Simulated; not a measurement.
# Li (Im-3m): equation of state

How stiff is Li in PBE, and what volume does it want? The cell is scaled to several volumes.

All numbers are computed with an electronic-structure code; they aren't measurements. Logs are shortened: lines on timing, memory, paths and dates and some standing lists are left out, and cuts for length are marked.

### 1 The crystal as given

Symmetry: Im-3m, No. 229, cubic system. Conventional cell: a = 3.509 Å, b = 3.509 Å, c = 3.509 Å, α = 90.00°, β = 90.00°, γ = 90.00°. Li (site symmetry m-3m) is surrounded by 8 Li at 3.04 Å.

### 2 Single point, PBE, 20.31 Å³/atom (volume scaled by 0.94)

The input, input.yaml:

```yaml
crystal:
  lattice:
    - [-1.7188307657, 1.7188307657, 1.7188307657]
    - [1.7188307657, -1.7188307657, 1.7188307657]
    - [1.7188307657, 1.7188307657, -1.7188307657]
  atoms:
    - { symbol: Li, position: [0.0, 0.0, 0.0] }
hamiltonian:
  xc: pbe
  pseudopotentials: { kind: paw }
kpoints:
  mp_grid: { grid: [11, 11, 11] }
scf:
  occupations: { method: fermi_dirac, width: 0.05 }
output:
  forces: true
  stress: true
  eigenvalues: true
```

Potentials or basis: built-in PAW.

Launch:

```sh
$ dft run input.yaml --threads 1 --pin off --max-ram 2560MiB --backend cpu --events-out ev --progress --plain --runs-dir out
```

The program printed:

```text
Warning: RAYON_NUM_THREADS=1 ignored (pool sized by the plan → 1); use --threads N
Engine: dft, x86_64-unknown-linux-gnu
Pseudopotentials: kind: paw
Pseudopotential: Li, paw, valence charge 3, recommended cutoff 420 eV (normal), Li.paw
Functional definition: PBE
  parameter kappa = 0.804
  parameter beta = 0.06672455060314922
  exchange = pbe_x(kappa = kappa, mu = beta*pi^2/3)
  correlation = pbe_c(beta = beta)
Crystal: 1 atoms, lattice volume = 20.312 Å³
Basis set: ecut = 420 eV, 381 PW (Γ), exchange–correlation on 40×40×40 points (8 copies of the dense FFT grid, shifted against one another)
Bands: 6, of which v1, the nominal top of the filled ones, is band 2 counted from 1 (1 counted from 0)
Symmetry: 48 space group operations
Space group: Im-3m (ITA 229), of the structure as read, at distance tolerance 2.7e-5 Å
k-points: 56 of 1331
Non-local potential: Li, projectors of the file, l = 0: 3, l = 1: 2, l = 2: 1
PAW form: soft (Blöchl's): semilocal exchange-correlation on the pseudo side does not see the compensation charge
PAW one-centre angular grid: Li, 110 points (default); XC on 64 Gauss nodes
Initial density: superposition of atomic densities (neutral atoms: chi_scale 0, normalization atom), corrected by the library's trained network
Initial wavefunctions: pseudopotential atomic-orbital guess
Functional: x = pbe(κ = 0.804, μ = 0.2195149727645171), c = pbe(β = 0.06672455060314922)
SCF iter   1: F=—  HF=-204.691864 eV  |F-HF|=—  |Δ(HF+E_count)|=         —  Δρ=1.34e-4  dr2=2.77e-6  ethr=1.77e-3  ⟨swp⟩=4.2  Hψ=2656  notcnv=0
preconditioner: auto → none  [insulator: Δε(μ)=0.182 eV  Ē_g=10.660 eV  σ=0.050 eV  W_gap=0.51  n_scr=0 (ndim 8)  ℏωp=8.2 eV  f_vac=0.000  D(μ)=0.48/eV (n_scr^D=0)  ε∞_Penn≈1.6]
SCF iter   2: F=—  HF=-204.691851 eV  |F-HF|=—  |Δ(HF+E_count)|=   1.31e-5  Δρ=6.77e-5  dr2=7.17e-7  ethr=9.23e-8  ⟨swp⟩=2.0  Hψ=866  notcnv=0
iter 3 did not close the SCF: its close was put off for the readings that it lacked (scf_convergence_deferred on its scf_iter line)
SCF iter   3: F=-204.691851 eV  HF=-204.691851 eV  |F-HF|=3.52e-9  |Δ(HF+E_count)|=   1.07e-7  Δρ=4.84e-6  dr2=1.95e-9  ethr=2.39e-8  ⟨swp⟩=2.0  Hψ=407  notcnv=0
iter 4 did not close the SCF: its close was put off for the readings that it lacked (scf_convergence_deferred on its scf_iter line)
SCF iter   4: F=-204.691851 eV  HF=-204.691851 eV  |F-HF|=1.31e-10  |Δ(HF+E_count)|=   4.01e-9  Δρ=8.49e-7  dr2=9.42e-11  ethr=6.48e-11  ⟨swp⟩=2.0  Hψ=407  notcnv=0
iter 5 did not close the SCF: its close was put off for the readings that it lacked (scf_convergence_deferred on its scf_iter line)
SCF iter   5: F=-204.691851 eV  HF=-204.691851 eV  |F-HF|=0.00e0  |Δ(HF+E_count)|=  1.43e-10  Δρ=7.95e-8  dr2=5.21e-13  ethr=3.14e-12  ⟨swp⟩=2.4  Hψ=404  notcnv=0
SCF iter   6: F=-204.691851 eV  HF=-204.691851 eV  |F-HF|=5.68e-14  |Δ(HF+E_count)|=    0.00e0  Δρ=1.00e-9  dr2=1.29e-16  ethr=1.00e-12  ⟨swp⟩=1.5  Hψ=968  notcnv=0
SCF 1 converged in 6 iterations: F = -204.691851 eV  dr2 = 1.29e-16
SCF converged after 6 iterations
Free energy (F): -204.691851 eV
Harris-Foulkes:  -204.691851 eV  (|F-HF|=5.68e-14)
Internal energy: -204.688133 eV  (E = F + TS)
E sigma→0 (E₀):  -204.689992 eV
Entropy (-TS):   -0.003718 eV (-3.718 meV/atom)
Fermi energy:    1.031399 eV
--- Per-component energies (eV) ---
  E_band       = -91.341399
  E_kinetic    = 21.191339
  E_local      = -132.225051  (includes V_loc(G=0)·N_el)
  E_nonlocal   = -33.244643
  E_hartree    = 39.262882
  E_xc         = -10.063728
  E_vxc        = -12.954519  (∫ρ·V_xc dr)
  E_paw        = -21.010986  (= ΣΔE_a)
  E_vpaw       = -12.634290  (= ΣTr[D̂ρ^β])
  E_aug_tail   = 0.000001  (compensation charges beyond the density's cutoff)
  E_ewald      = -68.597946
  E_smearing   = -0.003718  (= −TS)
  E_closure    = 0.000000  (closes the sum)
  Σ components = -204.691851   (vs F -204.691851, Δ=0.00e0)
--- Forces (eV/Å), atoms counted from 1 ---
  atom   1  Li     0.00000000     0.00000000     0.00000000
  max |Σ_I F_I| component: 1.39e-32 eV/Å
--- Stress (GPa, compression-positive) ---
       -0.050953      -0.000000       0.000000
       -0.000000      -0.050953      -0.000000
        0.000000      -0.000000      -0.050953
  P = ⅓ Tr σ = -0.0510 GPa (-0.510 kbar)
--- Band table (eV; the first three rows and the last of 56) ---
  k-point 0: bands = ["-45.5016", "-2.5546", "15.6012", "15.6012", "15.6012", "20.3606"]
  k-point 1: bands = ["-45.5001", "-2.3980", "14.5340", "14.8834", "15.3304", "18.6341"]
  k-point 2: bands = ["-45.4960", "-1.9275", "11.8709", "13.6399", "14.6329", "17.1814"]
  k-point 55: bands = ["-45.4698", "5.5333", "6.6322", "6.6322", "8.8870", "9.9195"]
```

Run time: 0.49 s. Hardware: 1 thread of AMD EPYC 7B13 (Zen 3), shared host; peak memory 0.3 GiB.

Results:

* Free energy: -204.6919 eV
* Pressure: -0.1 GPa
* Band gap on the k mesh: none (metal or under the smearing width)

### 3 Single point, PBE, 20.74 Å³/atom (volume scaled by 0.96)

The input, input.yaml:

```yaml
crystal:
  lattice:
    - [-1.7309356065, 1.7309356065, 1.7309356065]
    - [1.7309356065, -1.7309356065, 1.7309356065]
    - [1.7309356065, 1.7309356065, -1.7309356065]
  atoms:
    - { symbol: Li, position: [0.0, 0.0, 0.0] }
hamiltonian:
  xc: pbe
  pseudopotentials: { kind: paw }
kpoints:
  mp_grid: { grid: [11, 11, 11] }
scf:
  occupations: { method: fermi_dirac, width: 0.05 }
output:
  forces: true
  stress: true
  eigenvalues: true
  write_density: true
  write_potential: true
  elf: true
  volumetric_format: npy
```

Potentials or basis: built-in PAW.

Launch:

```sh
$ dft run input.yaml --threads 1 --pin off --max-ram 2560MiB --backend cpu --events-out ev --progress --plain --runs-dir out
```

Wall time 0.68 s (1 thread of AMD EPYC 7B13 (Zen 3), shared host); peak memory 0.31 GiB.

Results (log left out):

```yaml
Free_energy: -204.6913 eV
Pressure: -0.3 GPa
Band_gap_on_the_k_mesh: none (metal or under the smearing width)
```

### 4 Single point, PBE, 21.18 Å³/atom (volume scaled by 0.98)

The input, input.yaml:

```yaml
crystal:
  lattice:
    - [-1.7428734707, 1.7428734707, 1.7428734707]
    - [1.7428734707, -1.7428734707, 1.7428734707]
    - [1.7428734707, 1.7428734707, -1.7428734707]
  atoms:
    - { symbol: Li, position: [0.0, 0.0, 0.0] }
hamiltonian:
  xc: pbe
  pseudopotentials: { kind: paw }
kpoints:
  mp_grid: { grid: [11, 11, 11] }
scf:
  occupations: { method: fermi_dirac, width: 0.05 }
output:
  forces: true
  stress: true
  eigenvalues: true
```

Launch:

```sh
$ dft run input.yaml --threads 1 --pin off --max-ram 2560MiB --backend cpu --events-out ev --progress --plain --runs-dir out
```

Wall time 0.5 s (1 thread of AMD EPYC 7B13 (Zen 3), shared host); peak memory 0.31 GiB.

The run converged. Its results:

```yaml
Free_energy: -204.6901 eV
Pressure: -0.6 GPa
Band_gap_on_the_k_mesh: none (metal or under the smearing width)
```

### 5 Single point, PBE, 21.61 Å³/atom

input.yaml: that of step 4 with these lines changed.

```diff
@@ -2,5 +2,5 @@
   lattice:
-    - [-1.7428734707, 1.7428734707, 1.7428734707]
-    - [1.7428734707, -1.7428734707, 1.7428734707]
-    - [1.7428734707, 1.7428734707, -1.7428734707]
+    - [-1.75465, 1.75465, 1.75465]
+    - [1.75465, -1.75465, 1.75465]
+    - [1.75465, 1.75465, -1.75465]
   atoms:
```

Launch:

```sh
$ dft run input.yaml --threads 1 --pin off --max-ram 2560MiB --backend cpu --events-out ev --progress --plain --runs-dir out
```

Run time: 0.5 s. Hardware: 1 thread of AMD EPYC 7B13 (Zen 3), shared host; peak memory 0.32 GiB.

The run converged. Its results:

| Property | Result |
| --- | --- |
| Free energy | -204.6882 eV |
| Pressure | -0.8 GPa |
| Band gap on the k mesh | none (metal or under the smearing width) |

### 6 Single point, PBE, 22.04 Å³/atom (volume scaled by 1.02)

The input, input.yaml:

```yaml
crystal:
  lattice:
    - [-1.7662705373, 1.7662705373, 1.7662705373]
    - [1.7662705373, -1.7662705373, 1.7662705373]
    - [1.7662705373, 1.7662705373, -1.7662705373]
  atoms:
    - { symbol: Li, position: [0.0, 0.0, 0.0] }
hamiltonian:
  xc: pbe
  pseudopotentials: { kind: paw }
kpoints:
  mp_grid: { grid: [11, 11, 11] }
scf:
  occupations: { method: fermi_dirac, width: 0.05 }
output:
  forces: true
  stress: true
  eigenvalues: true
  write_density: true
  write_potential: true
  elf: true
  volumetric_format: npy
```

Potentials or basis: built-in PAW.

Launch:

```sh
$ dft run input.yaml --threads 1 --pin off --max-ram 2560MiB --backend cpu --events-out ev --progress --plain --runs-dir out
```

Wall time 0.64 s (1 thread of AMD EPYC 7B13 (Zen 3), shared host); peak memory 0.31 GiB.

It converged, with:

* Free energy: -204.6857 eV
* Pressure: -1.0 GPa
* Band gap on the k mesh: none (metal or under the smearing width)

### 7 Single point, PBE, 22.47 Å³/atom (volume scaled by 1.04)

input.yaml: that of step 6 with these lines changed.

```diff
@@ -2,5 +2,5 @@
   lattice:
-    - [-1.7662705373, 1.7662705373, 1.7662705373]
-    - [1.7662705373, -1.7662705373, 1.7662705373]
-    - [1.7662705373, 1.7662705373, -1.7662705373]
+    - [-1.7777401479, 1.7777401479, 1.7777401479]
+    - [1.7777401479, -1.7777401479, 1.7777401479]
+    - [1.7777401479, 1.7777401479, -1.7777401479]
   atoms:
```

Launch:

```sh
$ dft run input.yaml --threads 1 --pin off --max-ram 2560MiB --backend cpu --events-out ev --progress --plain --runs-dir out
```

Run time: 0.64 s. Hardware: 1 thread of AMD EPYC 7B13 (Zen 3), shared host; peak memory 0.31 GiB.

The run converged. Its results:

```yaml
Free_energy: -204.6826 eV
Pressure: -1.2 GPa
Band_gap_on_the_k_mesh: none (metal or under the smearing width)
```

### 8 Single point, PBE, 22.91 Å³/atom (volume scaled by 1.06)

The input, input.yaml:

```yaml
crystal:
  lattice:
    - [-1.7890636389, 1.7890636389, 1.7890636389]
    - [1.7890636389, -1.7890636389, 1.7890636389]
    - [1.7890636389, 1.7890636389, -1.7890636389]
  atoms:
    - { symbol: Li, position: [0.0, 0.0, 0.0] }
hamiltonian:
  xc: pbe
  pseudopotentials: { kind: paw }
kpoints:
  mp_grid: { grid: [11, 11, 11] }
scf:
  occupations: { method: fermi_dirac, width: 0.05 }
output:
  forces: true
  stress: true
  eigenvalues: true
```

Launch:

```sh
$ dft run input.yaml --threads 1 --pin off --max-ram 2560MiB --backend cpu --events-out ev --progress --plain --runs-dir out
```

Run time: 0.5 s. Hardware: 1 thread of AMD EPYC 7B13 (Zen 3), shared host; peak memory 0.32 GiB.

The run converged. Its results:

| Property | Result |
| --- | --- |
| Free energy | -204.6791 eV |
| Pressure | -1.4 GPa |
| Band gap on the k mesh | none (metal or under the smearing width) |

### 9 Equation of state, PBE

Potentials or basis: built-in PAW.

This step only gathers the single runs of the series.

Results:

```yaml
Equilibrium_volume: "20.24 Å³/atom (rough: see the caveat)"
Bulk_modulus: 13.9 GPa (rough)
```

Energy against volume, from the lowest point:
```
volume (Å³/atom)  energy (meV/atom)
          20.312               0.00
          20.744               0.52
          21.177               1.76
          21.609               3.66
          22.041               6.16
          22.473               9.21
          22.905              12.76
```

Caveat: the minimum lies near or beyond the end of the volumes run.
